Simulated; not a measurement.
# GaAs (F-43m): settings compared, part 2 of 2

## Step 3: Band structure, revPBE

Contents of input.yaml:

```yaml
crystal:
  lattice:
    - [0.0, 2.82685, 2.82685]
    - [2.82685, 0.0, 2.82685]
    - [2.82685, 2.82685, 0.0]
  atoms:
    - { symbol: As, position: [0.75, 0.75, 0.75] }
    - { symbol: Ga, position: [0.0, 0.0, 0.0] }
hamiltonian:
  xc: revpbe
  pseudopotentials: { kind: paw }
kpoints:
  mp_grid: { grid: [8, 8, 8] }
  band_path:
    path:
      - [[0.0, 0.0, 0.0], [0.5, 0.0, 0.5], [0.5, 0.25, 0.75], [0.375, 0.375, 0.75], [0.0, 0.0, 0.0], [0.5, 0.5, 0.5], [0.625, 0.25, 0.625], [0.5, 0.25, 0.75], [0.5, 0.5, 0.5], [0.375, 0.375, 0.75]]
      - [[0.625, 0.25, 0.625], [0.5, 0.0, 0.5]]
    npoints: 14
scf:
  occupations: { method: fermi_dirac, width: 0.05 }
  n_extra_bands: 6
output:
  forces: true
  stress: true
  eigenvalues: true
  fatbands: true
  write_density: true
  write_potential: true
  elf: true
  volumetric_format: npy
```

Potentials or basis: built-in PAW.

The run is started by

```sh
dft run input.yaml --threads 2 --pin off --max-ram 5120MiB --backend cpu --events-out ev --progress --plain --runs-dir out
```

Wall time 5.6 s (2 threads of Arm Neoverse V1, shared host); peak memory 0.33 GiB.

It converged, with:

```yaml
Free_energy: -8647.9825 eV
Pressure: 4.7 GPa
Band_gap_on_the_k_mesh: 0.61 eV, direct
Band_gap_along_the_path: 0.61 eV, direct
```

Levels at the corners of the path, in eV from the valence-band top:
| point | band 11 | band 12 | band 13 | band 14 | band 15 | band 16 | band 17 | band 18 |
| --- | --- | --- | --- | --- | --- | --- | --- | --- |
| Γ | -12.70 | 0.00 | 0.00 | 0.00 | 0.61 | 3.76 | 3.76 | 3.76 |
| X | -10.20 | -6.78 | -2.67 | -2.67 | 1.54 | 1.72 | 10.22 | 10.22 |
| W | -10.14 | -6.60 | -3.51 | -3.32 | 4.65 | 4.78 | 5.46 | 6.11 |
| K | -10.24 | -6.60 | -3.83 | -2.25 | 2.03 | 4.69 | 8.02 | 8.09 |
| Γ | -12.70 | 0.00 | 0.00 | 0.00 | 0.61 | 3.76 | 3.76 | 3.76 |
| L | -10.94 | -6.60 | -1.14 | -1.14 | 1.07 | 4.67 | 4.67 | 7.88 |
| U | -10.24 | -6.60 | -3.83 | -2.25 | 2.03 | 4.69 | 8.02 | 8.09 |
| W | -10.14 | -6.60 | -3.51 | -3.32 | 4.65 | 4.78 | 5.46 | 6.11 |
| L | -10.94 | -6.60 | -1.14 | -1.14 | 1.07 | 4.67 | 4.67 | 7.88 |
| K | -10.24 | -6.60 | -3.83 | -2.25 | 2.03 | 4.69 | 8.02 | 8.09 |
| U | -10.24 | -6.60 | -3.83 | -2.25 | 2.03 | 4.69 | 8.02 | 8.09 |
| X | -10.20 | -6.78 | -2.67 | -2.67 | 1.54 | 1.72 | 10.22 | 10.22 |

Caveat: the PAW data sets come from PBE, with cores solved anew for the run's functional, which leaves a small shift of forces and pressure.

## Step 4: Single point, BLYP, 21.23 Å³/atom (volume scaled by 0.94)

Contents of input.yaml:

```yaml
crystal:
  lattice:
    - [0.0, 2.7691429914, 2.7691429914]
    - [2.7691429914, 0.0, 2.7691429914]
    - [2.7691429914, 2.7691429914, 0.0]
  atoms:
    - { symbol: As, position: [0.75, 0.75, 0.75] }
    - { symbol: Ga, position: [0.0, 0.0, 0.0] }
hamiltonian:
  xc: blyp
  pseudopotentials: { kind: paw }
kpoints:
  mp_grid: { grid: [8, 8, 8] }
scf:
  occupations: { method: fermi_dirac, width: 0.05 }
output:
  forces: true
  stress: true
  eigenvalues: true
  write_density: true
  write_potential: true
  elf: true
  volumetric_format: npy
```

The run is started by

```sh
dft run input.yaml --threads 2 --pin off --max-ram 5120MiB --backend cpu --events-out ev --progress --plain --runs-dir out
```

It took 2 s on 2 threads of Arm Neoverse V1, shared host; peak memory 0.31 GiB.

It converged, with:

```
Free energy            : -8660.1307 eV
Pressure               : 12.5 GPa
Band gap on the k mesh : 0.84 eV, direct
```

Caveat: the PAW data sets come from PBE, with cores solved anew for the run's functional, which leaves a small shift of forces and pressure.

## Step 5: Single point, BLYP, 21.69 Å³/atom (volume scaled by 0.96)

Contents of input.yaml:

```yaml
crystal:
  lattice:
    - [0.0, 2.7886446409, 2.7886446409]
    - [2.7886446409, 0.0, 2.7886446409]
    - [2.7886446409, 2.7886446409, 0.0]
  atoms:
    - { symbol: As, position: [0.75, 0.75, 0.75] }
    - { symbol: Ga, position: [0.0, 0.0, 0.0] }
hamiltonian:
  xc: blyp
  pseudopotentials: { kind: paw }
kpoints:
  mp_grid: { grid: [8, 8, 8] }
scf:
  occupations: { method: fermi_dirac, width: 0.05 }
output:
  forces: true
  stress: true
  eigenvalues: true
```

The run is started by

```sh
dft run input.yaml --threads 2 --pin off --max-ram 5120MiB --backend cpu --events-out ev --progress --plain --runs-dir out
```

It took 1.4 s on 2 threads of Arm Neoverse V1, shared host; peak memory 0.3 GiB.

It converged, with:

```
Free energy            : -8660.1953 eV
Pressure               : 10.4 GPa
Band gap on the k mesh : 0.67 eV, direct
```

Caveat: the PAW data sets come from PBE, with cores solved anew for the run's functional, which leaves a small shift of forces and pressure.

## Step 6: Single point, BLYP, 22.14 Å³/atom (volume scaled by 0.98)

input.yaml, as its differences from that of step 5:

```diff
@@ -2,5 +2,5 @@
   lattice:
-    - [0.0, 2.7886446409, 2.7886446409]
-    - [2.7886446409, 0.0, 2.7886446409]
-    - [2.7886446409, 2.7886446409, 0.0]
+    - [0.0, 2.8078772807, 2.8078772807]
+    - [2.8078772807, 0.0, 2.8078772807]
+    - [2.8078772807, 2.8078772807, 0.0]
   atoms:
```

Potentials or basis: built-in PAW.

The run is started by

```sh
dft run input.yaml --threads 2 --pin off --max-ram 5120MiB --backend cpu --events-out ev --progress --plain --runs-dir out
```

Run time: 1.4 s. Hardware: 2 threads of Arm Neoverse V1, shared host; peak memory 0.3 GiB.

Results (log left out):

```
Free energy            : -8660.2485 eV
Pressure               : 8.5 GPa
Band gap on the k mesh : 0.51 eV, direct
```

Caveat: the PAW data sets come from PBE, with cores solved anew for the run's functional, which leaves a small shift of forces and pressure.

## Step 7: Single point, BLYP, 22.59 Å³/atom

input.yaml, as its differences from that of step 6:

```diff
@@ -2,5 +2,5 @@
   lattice:
-    - [0.0, 2.8078772807, 2.8078772807]
-    - [2.8078772807, 0.0, 2.8078772807]
-    - [2.8078772807, 2.8078772807, 0.0]
+    - [0.0, 2.82685, 2.82685]
+    - [2.82685, 0.0, 2.82685]
+    - [2.82685, 2.82685, 0.0]
   atoms:
```

The run is started by

```sh
dft run input.yaml --threads 2 --pin off --max-ram 5120MiB --backend cpu --events-out ev --progress --plain --runs-dir out
```

Run time: 1.4 s. Hardware: 2 threads of Arm Neoverse V1, shared host; peak memory 0.3 GiB.

It converged, with:

```yaml
Free_energy: -8660.2917 eV
Pressure: 6.8 GPa
Band_gap_on_the_k_mesh: 0.35 eV, direct
```

Caveat: the PAW data sets come from PBE, with cores solved anew for the run's functional, which leaves a small shift of forces and pressure.

## Step 8: Single point, BLYP, 23.04 Å³/atom (volume scaled by 1.02)

input.yaml, as its differences from that of step 7:

```diff
@@ -2,5 +2,5 @@
   lattice:
-    - [0.0, 2.82685, 2.82685]
-    - [2.82685, 0.0, 2.82685]
-    - [2.82685, 2.82685, 0.0]
+    - [0.0, 2.8455714065, 2.8455714065]
+    - [2.8455714065, 0.0, 2.8455714065]
+    - [2.8455714065, 2.8455714065, 0.0]
   atoms:
```

The run is started by

```sh
dft run input.yaml --threads 2 --pin off --max-ram 5120MiB --backend cpu --events-out ev --progress --plain --runs-dir out
```

Wall time 1.4 s (2 threads of Arm Neoverse V1, shared host); peak memory 0.3 GiB.

The run converged. Its results:

```yaml
Free_energy: -8660.3258 eV
Pressure: 5.3 GPa
Band_gap_on_the_k_mesh: 0.20 eV, direct
```

Caveat: the PAW data sets come from PBE, with cores solved anew for the run's functional, which leaves a small shift of forces and pressure.

## Step 9: Single point, BLYP, 23.49 Å³/atom (volume scaled by 1.04)

input.yaml, as its differences from that of step 8:

```diff
@@ -2,5 +2,5 @@
   lattice:
-    - [0.0, 2.8455714065, 2.8455714065]
-    - [2.8455714065, 0.0, 2.8455714065]
-    - [2.8455714065, 2.8455714065, 0.0]
+    - [0.0, 2.8640496607, 2.8640496607]
+    - [2.8640496607, 0.0, 2.8640496607]
+    - [2.8640496607, 2.8640496607, 0.0]
   atoms:
@@ -19 +19,5 @@
   eigenvalues: true
+  write_density: true
+  write_potential: true
+  elf: true
+  volumetric_format: npy
```

Potentials or basis: built-in PAW.

The run is started by

```sh
dft run input.yaml --threads 2 --pin off --max-ram 5120MiB --backend cpu --events-out ev --progress --plain --runs-dir out
```

Run time: 1.9 s. Hardware: 2 threads of Arm Neoverse V1, shared host; peak memory 0.32 GiB.

The run converged. Its results:

- Free energy: -8660.3518 eV
- Pressure: 4.0 GPa
- Band gap on the k mesh: none (metal or under the smearing width)

Caveat: the PAW data sets come from PBE, with cores solved anew for the run's functional, which leaves a small shift of forces and pressure.

## Step 10: Single point, BLYP, 23.94 Å³/atom (volume scaled by 1.06)

input.yaml, as its differences from that of step 9:

```diff
@@ -2,5 +2,5 @@
   lattice:
-    - [0.0, 2.8640496607, 2.8640496607]
-    - [2.8640496607, 0.0, 2.8640496607]
-    - [2.8640496607, 2.8640496607, 0.0]
+    - [0.0, 2.8822925071, 2.8822925071]
+    - [2.8822925071, 0.0, 2.8822925071]
+    - [2.8822925071, 2.8822925071, 0.0]
   atoms:
```

The run is started by

```sh
dft run input.yaml --threads 2 --pin off --max-ram 5120MiB --backend cpu --events-out ev --progress --plain --runs-dir out
```

It took 1.9 s on 2 threads of Arm Neoverse V1, shared host; peak memory 0.32 GiB.

The run converged. Its results:

* Free energy: -8660.3707 eV
* Pressure: 2.7 GPa
* Band gap on the k mesh: none (metal or under the smearing width)

Caveat: the PAW data sets come from PBE, with cores solved anew for the run's functional, which leaves a small shift of forces and pressure.

## Step 11: Equation of state, BLYP

This step only gathers the single runs of the series.

Results:

```yaml
Equilibrium_volume: "25.21 Å³/atom (rough: see the caveat)"
Bulk_modulus: 47 GPa (rough)
```

Energy against volume, from the lowest point:
| volume (Å³/atom) | energy (meV/atom) |
| --- | --- |
| 21.234 | 119.99 |
| 21.686 | 87.71 |
| 22.138 | 61.08 |
| 22.590 | 39.49 |
| 23.041 | 22.45 |
| 23.493 | 9.43 |
| 23.945 | 0.00 |

Caveat: the potentials were made for another functional, which shifts forces and pressure; the minimum lies near or beyond the end of the volumes run.

## Step 12: Summary

```csv
task,level,k mesh,smearing,atoms under strain,points for each segment of the path,gap on the mesh (eV),pressure (GPa)
elastic constants,PBEsol,7 × 7 × 7,fixed,relaxed,-,0.44,0.2
band structure,revPBE,8 × 8 × 8,fermi-dirac 0.05 eV,-,14,0.61,4.7
equation of state,BLYP,8 × 8 × 8,fermi-dirac 0.05 eV,-,-,-,-
```

Alike in all rows: potentials or basis built-in PAW; no spin polarisation; cell as given; cutoff (eV) 420.

Caveats: the PAW data sets come from PBE, with cores solved anew for the run's functional, which leaves a small shift of forces and pressure (some runs); odd divisions of the mesh miss points on the zone boundary, where band edges often lie, so the gap on the mesh can be too wide (some runs); the potentials were made for another functional, which shifts forces and pressure (some runs); the minimum lies near or beyond the end of the volumes run (some runs).

Absolute energies hang on the potentials; compare differences alone.

## Step 13: How close it comes

Step 2. Measured gap of GaAs: 1.418 eV (direct; 300 K; “Evidence of valence band perturbations in GaAsN/GaAs(001): A combined variable-angle spectroscopic ellipsometry and modulated photoreflectance investigation”, 2008, arxiv:0805.2212). This calculation gives 0.44 eV (-0.98 eV). 3 values of this kind are on record (1.412 to 1.51 eV); this one was drawn at random among those near their median, those with a stated uncertainty first. Spin-orbit coupling on As, Ga is left out. The value is that of PBEsol, without temperature or zero-point motion. Semilocal functionals fall short of measured gaps as a rule.

Step 3. Against the measured gap of GaAs, 1.418 eV (direct; 300 K; “Evidence of valence band perturbations in GaAsN/GaAs(001): A combined variable-angle spectroscopic ellipsometry and modulated photoreflectance investigation”, 2008, arxiv:0805.2212), the calculated 0.61 eV is off by -0.81 eV. 3 values of this kind are on record (1.412 to 1.51 eV); this one was drawn at random among those near their median, those with a stated uncertainty first. Spin-orbit coupling on As, Ga is left out. The value is that of revPBE, without temperature or zero-point motion. Semilocal functionals fall short of measured gaps as a rule.
